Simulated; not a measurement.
# NaHF2: computed properties

Method: DFT PBE+D3(BJ), scalar-relativistic, plane waves, PAW.

Cutoff 420 eV; k points 9×9×9 on the computed 4-atom cell (Γ-centred); Gaussian smearing, width 0.02 eV; no spin polarisation.

The structure is relaxed at this level of theory with its symmetry kept. Whether it is the stable form of this composition wasn't checked.

Symmetry: R-3m, No. 166, trigonal system. The conventional cell has a = 3.474 Å, b = 3.474 Å, c = 13.827 Å, α = 90.00°, β = 90.00°, γ = 120.00°. Na (site symmetry -3m) is surrounded by 6 F at 2.32 Å. Around H (site symmetry -3m) lie 2 F at 1.14 Å. Around F (site symmetry 3m) lie 1 H at 1.14 Å.

- Volume per atom: 12.04 Å³
- Kohn–Sham band gap: 6.94 eV
- Löwdin character of the top 1 eV of the valence band: F 2p 99 %
- Löwdin character of the lowest 1 eV of the conduction band: Na 3s 69 %, F 2s 15 %, H 1s 9 %
- Bader charges (e): Na (1 in the cell) 0.90, H (1 in the cell) 0.72, F (2 in the cell) -0.81

Cost: 1 run of about 0.59 core-minutes, on Intel Xeon Platinum 8488C (Sapphire Rapids) (shared hosts).